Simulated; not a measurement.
**MoC: where the heat goes in a short trajectory**

These are results of an electronic-structure code, DFT PBEsol, scalar-relativistic, plane waves, PAW, not measurements. Settings: plane waves to 420 eV, k-mesh 2×2×2 (shifted by 0.5, 0.5, 0.5 steps), Fermi–Dirac smearing 0.05 eV. The mesh is coarse. No spin polarisation.

18 atoms start on the lattice sites below (V = 186.4 Å³, 1.00 times the source cell's; static pressure -6.00 GPa, largest force component 0.08 eV/Å) with velocities drawn for 200 K; Nosé–Hoover thermostat aiming at the same temperature, fixed cell, 70 steps of 4 fs.

```
Mo C
1.0
    -4.36799   -2.52186    2.82038
     4.36799   -2.52186    2.82038
     0.00000    5.04372    2.82038
Mo C
9 9
Direct
  0.33333 0.66667 0.00000
  0.33333 0.33333 0.33333
  0.00000 0.00000 0.00000
  0.66667 0.33333 0.00000
  0.00000 0.66667 0.33333
  0.33333 0.00000 0.66667
  0.00000 0.33333 0.66667
  0.66667 0.00000 0.33333
  0.66667 0.66667 0.66667
  0.72222 0.38889 0.38889
  0.72222 0.05556 0.72222
  0.38889 0.72222 0.38889
  0.05556 0.05556 0.38889
  0.38889 0.38889 0.72222
  0.72222 0.72222 0.05556
  0.38889 0.05556 0.05556
  0.05556 0.72222 0.72222
  0.05556 0.38889 0.05556
```

| t (fs) | T (K) | kinetic energy (meV/atom) | potential energy over the first frame (meV/atom) | P with the kinetic part (GPa) |
| --- | --- | --- | --- | --- |
| 0.0 | 200 | 24.4 | 0.0 | -5.73 |
| 20.0 | 67 | 8.2 | 16.9 | -5.18 |
| 40.0 | 41 | 5.0 | 21.0 | -5.17 |
| 60.0 | 174 | 21.2 | 5.8 | -5.54 |
| 80.0 | 124 | 15.1 | 13.7 | -5.23 |
| 100.0 | 74 | 9.0 | 21.9 | -4.96 |
| 120.0 | 151 | 18.5 | 13.9 | -5.29 |
| 140.0 | 167 | 20.4 | 13.4 | -5.20 |
| 160.0 | 101 | 12.4 | 23.0 | -4.93 |
| 180.0 | 141 | 17.2 | 19.2 | -5.00 |
| 200.0 | 225 | 27.5 | 10.3 | -5.25 |
| 220.0 | 129 | 15.7 | 24.1 | -4.78 |
| 240.0 | 130 | 15.9 | 25.6 | -4.78 |
| 260.0 | 218 | 26.6 | 16.7 | -5.01 |
| 280.0 | 186 | 22.7 | 22.5 | -4.97 |

T counts 3N − 3 degrees of freedom. Means over every step of the second half, not only the rows shown: T = 158 K, kinetic energy 19.3 meV/atom, potential energy 19.8 meV/atom, P = -4.97 GPa.

Q: Does the potential energy follow equipartition for harmonic vibrations?

A: In a harmonic crystal each vibration holds as much potential as kinetic energy on average, here 19.3 meV/atom. The run has 19.8, a ratio of 1.02. That is near one, as for a crystal vibrating about its sites. The time step adds a little: a Verlet scheme lowers a mode's mean kinetic energy against its potential energy by the factor 1 − (ωΔt)²/4. So short a run gives a rough mean. T is still well under the temperature that the thermostat aims for. Electronic entropy is part of the potential energy at this smearing.

Q: Split the rise of pressure into the kinetic part and the rest. Can a thermal Grüneisen parameter be estimated?

A: The program counts the kinetic part as N k_B T/V = 0.21 GPa. The pressure lies 1.03 GPa over the static one in all, so the forces add 0.82 GPa. For a harmonic mode with ω ∝ V^(−γ) and an amplitude that scales with the cell, the forces add (2γ − 2/3)U/V, which needs no equipartition; when U equals the kinetic energy K, this and the kinetic part 2K/(3V) sum to the Mie–Grüneisen γE_th/V. With U = N × 19.8 meV, γ = 1/3 + V ΔP_forces/(2U) = 1.67, for harmonic vibrations a mean over the modes weighted by their potential energy, for uniform scaling of the cell (in a layered or otherwise anisotropic crystal this differs from γ under hydrostatic pressure). Most solids fall between 1 and 3, and tetrahedral, framework and layered ones often lower; anharmonic motion and pressure swings in a cell of 18 atoms make this value uncertain by tenths or more. The mean pressure differs by 0.2 GPa between the two halves of this window, worth 0.3 in γ, so slow motion isn't averaged out and the value is a rough guess.

Wall time of the runs with 18 atoms in the input: PBEsol single point, 1.4 s; PBEsol dynamics run, 2.4 min. They ran on 4 threads (processor not recorded). Launch command: `dft run input.yaml --threads 4 --pin off --max-ram 5120MiB --backend cpu --events-out ev --progress --plain --runs-dir out`. Each time covers all that its run computed. The program was a development build.
